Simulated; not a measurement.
# EuNiGe3 (I4mm): further runs, part 3 of 3

### 5 Single point, PBE, collinear spin, ferromagnetic start

Contents of input.yaml:

```yaml
crystal:
  lattice:
    - [-2.16576158, 2.16576158, 4.90647987]
    - [2.16576158, -2.16576158, 4.90647987]
    - [2.16576158, 2.16576158, -4.90647987]
  atoms:
    - { symbol: Eu, position: [0.00163299, 0.00163299, 0.0], spin: 7.0 }
    - { symbol: Ge, position: [0.58318451, 0.58318451, 0.0] }
    - { symbol: Ge, position: [0.74737291, 0.24737291, 0.5] }
    - { symbol: Ge, position: [0.24737291, 0.74737291, 0.5] }
    - { symbol: Ni, position: [0.34593768, 0.34593768, 0.0], spin: 1.0 }
hamiltonian:
  xc: pbe
  pseudopotentials: { kind: paw }
magnetization:
  spin_polarized: true
kpoints:
  mp_grid: { grid: [9, 9, 9] }
scf:
  occupations: { method: gaussian, width: 0.015 }
output:
  forces: true
  stress: true
  eigenvalues: true
```

Potentials or basis: built-in PAW.

The run is started by

```console
> dft run input.yaml --threads 2 --pin off --max-ram 5632MiB --backend cpu --events-out ev --progress --plain --runs-dir out
```

Log:

```text
Warning: RAYON_NUM_THREADS=2 ignored (pool sized by the plan → 2); use --threads N
Engine: dft, x86_64-unknown-linux-gnu
Pseudopotentials: kind: paw
Pseudopotential: Eu, paw, valence charge 17, recommended cutoff 420 eV (normal), Eu.paw
Pseudopotential: Ge, paw, valence charge 14, recommended cutoff 420 eV (normal), Ge.paw
Pseudopotential: Ni, paw, valence charge 18, recommended cutoff 420 eV (normal), Ni.paw
Functional definition: PBE
  parameter kappa = 0.804
  parameter beta = 0.06672455060314922
  exchange = pbe_x(kappa = kappa, mu = beta*pi^2/3)
  correlation = pbe_c(beta = beta)
Crystal: 5 atoms, lattice volume = 92.056 Å³
Basis set: ecut = 420 eV, 1761 PW (Γ), exchange–correlation on 80×80×80 points (8 copies of the dense FFT grid, shifted against one another)
Bands: 51, of which v1, the nominal top of the filled ones, is band 39 counted from 1 (38 counted from 0)
Symmetry: 8 space group operations
Space group: I4mm (ITA 107), of the structure as read, at distance tolerance 4.5e-5 Å
Magnetic group: BNS 107.227 (UNI 887), of the structure as read, at distance tolerance 4.5e-5 Å
k-points: 75 of 729 (time reversal used)
Non-local potential: Eu, projectors of the file, l = 0: 3, l = 1: 2, l = 2: 2, l = 3: 3
Non-local potential: Ge, projectors of the file, l = 0: 2, l = 1: 2, l = 2: 3, l = 3: 1
Non-local potential: Ni, projectors of the file, l = 0: 3, l = 1: 2, l = 2: 3, l = 3: 1
PAW form: soft (Blöchl's): semilocal exchange-correlation on the pseudo side does not see the compensation charge
PAW one-centre angular grid: Eu, 590 points (default); XC on 64 Gauss nodes
PAW one-centre angular grid: Ge, 590 points (default); XC on 64 Gauss nodes
PAW one-centre angular grid: Ni, 590 points (default); XC on 64 Gauss nodes
Initial density: superposition of atomic densities (chi_scale 0.1, normalization cell)
Starting moments: Σ|m| = 8 μB on 2 of 5 sites
Initial wavefunctions: pseudopotential atomic-orbital guess
Functional: x = pbe(κ = 0.804, μ = 0.2195149727645171), c = pbe(β = 0.06672455060314922)
iter 1 solved again at ethr=1.22e-3 eV; its pass at ethr=3.10e-3 eV (dr2=9.41e-1 eV) is discarded
SCF iter   1: F=—  HF=-27491.627313 eV  |F-HF|=—  |Δ(HF+E_count)|=         —  Δρ=5.11e-2 (↑5.11e-2 ↓4.89e-2)  dr2=9.54e-1  dr2_m=1.93e0  M=6.622 μB ∫|m|=6.858 μB  β_m=0.30  ethr=1.22e-3  ⟨swp⟩=1.2  Hψ=34760  notcnv=0
Mixer restart at iter 1: flushing history
preconditioner: auto → Kerker (q_TF=auto, 2.648 Å⁻¹)  [metal: Δε(μ)=0.004 eV  Ē_g=17.600 eV  σ=0.015 eV  W_gap=0.13  n_scr=32 (ndim 8)  ℏωp=31.7 eV  f_vac=0.000  D(μ)=7.55/eV (n_scr^D=94)]
spin=Collinear: Kerker preconditioning applied to the charge; magnetization (m = ρ↑ − ρ↓) channel mixes plain (no charge-response kernel on spin).
SCF iter   2: F=—  HF=-27492.222054 eV  |F-HF|=—  |Δ(HF+E_count)|=   5.95e-1  Δρ=4.50e-2 (↑2.87e-2 ↓4.50e-2)  dr2=1.24e0  dr2_m=1.01e0  M=6.608 μB ∫|m|=6.836 μB  β_m=0.65  ethr=1.22e-3  ⟨swp⟩=2.4  Hψ=10216  notcnv=0
SCF iter   3: F=—  HF=-27493.942113 eV  |F-HF|=—  |Δ(HF+E_count)|=    1.72e0  Δρ=2.74e-2 (↑2.74e-2 ↓1.01e-2)  dr2=5.31e-1  dr2_m=1.06e-1  M=6.633 μB ∫|m|=6.860 μB  β_m=0.64  ethr=1.22e-3  ⟨swp⟩=3.2  Hψ=17399  notcnv=0  defer=217
[... 9 lines left out ...]
SCF iter  13: F=—  HF=-27493.841022 eV  |F-HF|=—  |Δ(HF+E_count)|=   9.80e-7  Δρ=2.45e-5 (↑2.45e-5 ↓2.23e-5)  dr2=1.52e-6  dr2_m=3.50e-8  M=6.778 μB ∫|m|=6.968 μB  β_m=0.82  ethr=4.87e-9  ⟨swp⟩=2.0  Hψ=13118  notcnv=0  defer=522
SCF iter  14: F=—  HF=-27493.841022 eV  |F-HF|=—  |Δ(HF+E_count)|=   5.47e-8  Δρ=1.12e-5 (↑1.12e-5 ↓1.06e-5)  dr2=3.65e-7  dr2_m=6.11e-9  M=6.778 μB ∫|m|=6.968 μB  β_m=0.72  ethr=1.97e-9  ⟨swp⟩=2.0  Hψ=9844  notcnv=0  defer=522
SCF iter  15: F=—  HF=-27493.841022 eV  |F-HF|=—  |Δ(HF+E_count)|=   2.43e-8  Δρ=3.77e-6 (↑3.77e-6 ↓3.47e-6)  dr2=5.15e-8  dr2_m=7.51e-10  M=6.778 μB ∫|m|=6.968 μB  β_m=0.71  ethr=4.73e-10  ⟨swp⟩=2.0  Hψ=9314  notcnv=0  defer=522
SCF iter  16: F=-27493.841021 eV  HF=-27493.841022 eV  |F-HF|=7.53e-8  |Δ(HF+E_count)|=  3.13e-10  Δρ=5.35e-6 (↑5.03e-6 ↓5.35e-6)  dr2=8.46e-8  dr2_m=1.64e-10  M=6.778 μB ∫|m|=6.968 μB  ethr=6.69e-11  ⟨swp⟩=9.0  Hψ=31766  notcnv=0
SCF 1 converged in 16 iterations: F = -27493.841021 eV  dr2 = 8.46e-8
SCF converged after 16 iterations
Magnetization: 6.7777 μB (41.8888 up, 35.1112 down)
Absolute magnetization: 6.9733 μB (∫|ρ↑−ρ↓|, with the PAW one-centre terms)
Spin contamination: 0.1247 ħ² per cell (⟨S²⟩ above its minimum at these occupations)
Per-site moments (μB) at R_I (Å): [(6.689128278092537, 1.305838797757742), (-0.009078159340560393, 0.9603386063834578), (-0.012751530498647865, 0.9784185668974809), (-0.012751530498647802, 0.9784185668974809), (-0.015837152745813474, 0.9603386063834578)]
Free energy (F): -27493.841021 eV
Harris-Foulkes:  -27493.841022 eV  (|F-HF|=7.53e-8)
Internal energy: -27493.840761 eV  (E = F + TS)
E sigma→0 (E₀):  -27493.840891 eV
Entropy (-TS):   -0.000261 eV (-0.052 meV/atom)
Fermi energy:    13.403633 eV
--- Per-component energies (eV) ---
  E_band       = -589.211962
  E_kinetic    = 977.031092
  E_local      = -12572.195746  (includes V_loc(G=0)·N_el)
  E_nonlocal   = 2353.880332
  E_hartree    = 5421.317450
  E_xc         = -494.182490
  E_vxc        = -513.240791  (∫ρ·V_xc dr)
  E_paw        = -14071.421160  (= ΣΔE_a)
  E_vpaw       = -1677.299122  (= ΣTr[D̂ρ^β])
  E_aug_tail   = 0.001452  (compensation charges beyond the density's cutoff)
  E_ewald      = -9108.271691
  E_smearing   = -0.000261  (= −TS)
  E_closure    = -0.000000  (closes the sum)
  Σ components = -27493.841021   (vs F -27493.841021, Δ=0.00e0)
--- Forces (eV/Å), atoms counted from 1 ---
  atom   1  Eu     0.00000000     0.00000000     0.01606667
  atom   2  Ge     0.00000000     0.00000000    -0.12161638
  atom   3  Ge     0.00000000     0.00000000     0.01730541
  atom   4  Ge    -0.00000000    -0.00000000     0.01730541
  atom   5  Ni    -0.00000000    -0.00000000     0.07096487
  max |Σ_I F_I| component: 2.60e-5 eV/Å
--- Stress (GPa, compression-positive) ---
        1.863510       0.000000       0.000000
        0.000000       1.863510      -0.000000
       -0.000000       0.000000       1.720095
  P = ⅓ Tr σ = 1.8157 GPa (18.157 kbar)
--- Band table (eV; the first three rows and the last of 150) ---
  k-point 0 ↑: bands = ["-90.0500", "-50.4752", "-50.4752", "-50.4212", "-27.8371", "-11.2359", "-11.2289", "-11.2089", "-11.2089", "-11.1782", "-11.1268", "-11.1201", "-11.1001", "-11.0964", "-11.0964", "-11.0891", "-11.0533", "-11.0377", "-11.0321", "-11.0321", "-6.6522", "-6.5662", "-6.5662", "1.1215", "6.3588", "7.0341", "9.1791", "9.1791", "9.4204", "10.8293", "11.1917", "11.2214", "11.8045", "11.8045", "12.7112", "12.7112", "13.0462", "13.0462", "13.0498", "13.0932", "13.1181", "13.4879", "13.9857", "13.9857", "14.4987", "16.3672", "17.2844", "17.8696", "17.8696", "18.2414", "18.5402"]
  k-point 1 ↑: bands = ["-90.0500", "-50.4753", "-50.4753", "-50.4212", "-27.8364", "-11.2353", "-11.2219", "-11.2088", "-11.2042", "-11.1820", "-11.1239", "-11.1171", "-11.1078", "-11.1066", "-11.0952", "-11.0829", "-11.0553", "-11.0399", "-11.0332", "-11.0313", "-6.6492", "-6.5813", "-6.5777", "1.3260", "6.3383", "6.4500", "8.7775", "9.5796", "9.8447", "11.0906", "11.1314", "11.1876", "11.8756", "11.9105", "12.2027", "12.5443", "13.0400", "13.0433", "13.0589", "13.0594", "13.1161", "13.2490", "13.3033", "14.8379", "14.9122", "16.4305", "16.7884", "17.8146", "17.9947", "18.5253", "18.6534"]
  k-point 2 ↑: bands = ["-90.0500", "-50.4753", "-50.4753", "-50.4212", "-27.8347", "-11.2330", "-11.2091", "-11.2034", "-11.1949", "-11.1917", "-11.1291", "-11.1219", "-11.1150", "-11.1075", "-11.0922", "-11.0776", "-11.0592", "-11.0434", "-11.0367", "-11.0308", "-6.6427", "-6.6152", "-6.6068", "1.9098", "5.5735", "6.1473", "8.5051", "9.8900", "10.0124", "10.7438", "11.0945", "11.3807", "11.4844", "11.6201", "11.9533", "12.8986", "13.0274", "13.0296", "13.0411", "13.0602", "13.0999", "13.1151", "13.8569", "14.8033", "15.5417", "16.3466", "17.1331", "17.7056", "17.9415", "18.4113", "18.9782"]
  k-point 74 ↓: bands = ["-90.0606", "-50.4784", "-50.4784", "-50.4470", "-24.8212", "-11.2383", "-11.2290", "-11.2134", "-11.2120", "-11.1825", "-11.1281", "-11.1245", "-11.1078", "-11.1045", "-11.1003", "-11.0869", "-11.0566", "-11.0414", "-11.0335", "-11.0326", "-4.5250", "-4.3601", "-4.3340", "1.9735", "4.8056", "6.5245", "9.4838", "9.5950", "10.1723", "11.0655", "11.0877", "11.2722", "11.7101", "13.4737", "14.0158", "14.5894", "15.0005", "15.6297", "15.8802", "15.9654", "16.0586", "16.9137", "16.9535", "17.2421", "17.4598", "17.6582", "17.7288", "17.8521", "17.8628", "18.2958", "18.5980"]
```

Wall time 35 s (2 threads of Intel Xeon 6975P-C (Granite Rapids), shared host); peak memory 0.79 GiB.

What came out:

```
Free energy            : -27493.8410 eV
Pressure               : 1.8 GPa
Largest force          : 0.122 eV/Å
Band gap on the k mesh : none (metal or under the smearing width)
Net moment             : 6.78 μB per cell
Absolute moment        : 6.97 μB per cell
Site moments           : Eu +6.69; Ge -0.01; Ni -0.02 μB
```

Forces on the atoms (eV/Å):
```
Eu   0.000  0.000  0.016
Ge   0.000  0.000 -0.122
Ge   0.000  0.000  0.017
Ge   0.000  0.000  0.017
Ni   0.000  0.000  0.071
```

Stress tensor (GPa, compression positive):
```
1.86 0.00 0.00
0.00 1.86 0.00
0.00 0.00 1.72
```

Caveat: spin-orbit coupling is left out, which moves the levels of the heavy elements; without U or exact exchange the f levels are misplaced, which can close gaps and shift moments and volumes.

### 6 Summary

```tsv
task	level	cell	smearing	gap on the mesh (eV)	pressure (GPa)	moment (μB)	relaxed volume (Å³/atom)	largest force (eV/Å)
relaxation of cell and atoms	revPBE+D4	relaxed	fermi-dirac 0.05 eV	none	0.0	6.76	18.20	-
relaxation of cell and atoms	BLYP+D3(BJ)	relaxed	fermi-dirac 0.05 eV	none	0.0	6.76	18.36	0.01
relaxation of cell and atoms	BLYP+D4	relaxed	fermi-dirac 0.05 eV	-	0.0	6.76	18.88	-
single point	PBE	as given	gaussian 0.015 eV	none	1.8	6.78	-	0.12
```

Alike in all rows: potentials or basis built-in PAW; spin collinear, ferromagnetic start; k mesh 9 × 9 × 9; cutoff (eV) 420.

Caveats: spin-orbit coupling is left out, which moves the levels of the heavy elements; without U or exact exchange the f levels are misplaced, which can close gaps and shift moments and volumes; the plane-wave basis is chosen anew once the cell has moved, so the energies of steps on either side of that aren't comparable (some runs); the PAW data sets come from PBE, with cores solved anew for the run's functional, which leaves a small shift of forces and pressure (some runs); pairwise dispersion overbinds metals, which lowers pressure and volume (some runs).

Absolute energies hang on the potentials; compare differences alone.
